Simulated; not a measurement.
## How far is PAW off for CuCl?

```
Cu Cl
1.0
     1.88605    1.08891    3.02348
    -1.88605    1.08891    3.02348
     0.00000   -2.17782    3.02348
Cu Cl
1 1
Direct
  0.01131 0.01131 0.01131
  0.75569 0.75569 0.75569
```

Atoms are numbered in the order listed.

The cell is the one relaxed in the Materials Project (mp-22914), not relaxed further here; entries there can be hypothetical. The listed cell was then made from it by scaling, straining or moving an atom.

Methods: DFT, r2SCAN, PAW with the program's default frozen-core files, scalar-relativistic; DFT, r2SCAN, all-electron LAPW, scalar-relativistic.

For PAW: a Γ-centred 10×10×10 k mesh, Fermi–Dirac smearing of 0.03 eV, cutoff 500 eV, no spin polarisation; the PAW files were made with PBE, and the program remakes their frozen cores for this functional. LAPW targets a basis error of 1 meV/atom. The runs share mesh, smearing and spin set-up. Plane-wave (PAW) pressures include the program's estimate of the Pulay term.

Stress and pressure are positive in compression.

The change that made this cell: volume scaled by 0.97.

PAW results:

```tsv
quantity	PAW
pressure (GPa)	1.90
stress xx (GPa)	1.87
stress zz (GPa)	1.96
force on Cu1, z (eV/Å)	-0.023
force on Cl2, z (eV/Å)	0.023
band gap (eV)	1.021
```

What does full-potential LAPW give for the same quantities?


```tsv
quantity	LAPW
pressure (GPa)	1.81
stress xx (GPa)	1.77
stress zz (GPa)	1.87
force on Cu1, z (eV/Å)	-0.023
force on Cl2, z (eV/Å)	0.023
band gap (eV)	1.017
```

Time and hardware: of two timed runs behind this (inputs of 2 atoms), the shorter took 16 s of wall time and the longer 49 s, on one thread (processor not recorded). Launch command: `dft run input.yaml --threads 1 --pin off --max-ram 2048MiB --backend cpu --events-out ev --progress --plain --runs-dir out`. The program was a development build.
